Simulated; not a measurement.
The system is YbAs.

```xyz
2
Lattice="0.0000 2.8490 2.8490 2.8490 0.0000 2.8490 2.8490 2.8490 0.0000" Properties=species:S:1:pos:R:3 pbc="T T T"
Yb    0.0000    0.0000    0.0000
As    2.8490    2.8490    2.8490
```

Base run:

* Program: an electronic-structure code
* Functional: LDA
* Potentials or basis: all-electron LAPW, scalar-relativistic
* Cutoff: 269 eV (chosen from the basis error)
* Basis error allowed: 0.001 eV/atom
* k mesh: 8 × 8 × 8
* Occupations: fermi-dirac, width 0.05 eV
* Spin: collinear spin, ferromagnetic start
* Starting moments: [1.0, 0.0] μB

Its results: pressure -2.6 GPa; net moment 0.00 μB per cell.

Problem. The run is repeated on the same cell with these changes: functional from LDA to revPBE. What comes out?

Solution. Pressure 5.5 GPa; net moment 0.00 μB per cell.

revPBE binds less tightly than LDA, so the same cell stands under more pressure.

Caveats: an open f shell can end in a state above the lowest; the starting moments weren't kept.

Wall-clock times with 2 atoms in the input: LDA band structure, 39 s; revPBE band structure, 45 s. They ran on 2 threads of Arm Neoverse V1. This isn't a like-for-like benchmark. The hosts were shared, and the program was a development build.
